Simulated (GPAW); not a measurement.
The system is WC.

```xyz
2
Lattice="0.0000 2.1927 2.1927 2.1927 0.0000 2.1927 2.1927 2.1927 0.0000" Properties=species:S:1:pos:R:3 pbc="T T T"
W     0.0000    0.0000    0.0000
C     2.1927    2.1927    2.1927
```

Measurements of this composition are mostly on another form, of space group No. 187.

```yaml
Program: GPAW 26.7.0
Task: relaxation of cell and atoms
Functional: PBEsol
Potentials_or_basis: PAW data sets generated in the run's folder for this functional
Cutoff: 800 eV
Basis: pw
k_mesh: 10 × 10 × 10
Occupations: fermi-dirac, width 0.05 eV
Spin: no spin polarisation
```

At the start: pressure -10.8 GPa; volume 10.54 Å³/atom.

Task: Where does the relaxation end?

Result: Over 3 steps the energy falls by 10.1 meV/atom and the volume is 10.23 Å³/atom (-2.9 %); space group Fm-3m (No. 225, to 0.05 Å).

The path:
```tsv
step	energy change (eV)	largest force (eV/Å)	pressure (GPa)	volume (Å³)
1	0.0000	0.0000	-10.76	21.08
2	-0.0156	0.0000	-5.35	20.77
3	-0.0201	0.0000	0.19	20.47
```

Final structure:
```
W C
1.0
     0.00000    2.17107    2.17107
     2.17107    0.00000    2.17107
     2.17107    2.17107    0.00000
W C
1 1
Direct
  0.00000 0.00000 0.00000
  0.50000 0.50000 0.50000
```

Caveat: the real-space grid changes only in steps as the cell moves.

Timing: the PBEsol cell relaxation behind this (2 atoms in its input) took 64 s (wall time) on one thread of Arm Neoverse V1. The host was shared with other jobs, which can slow a run.
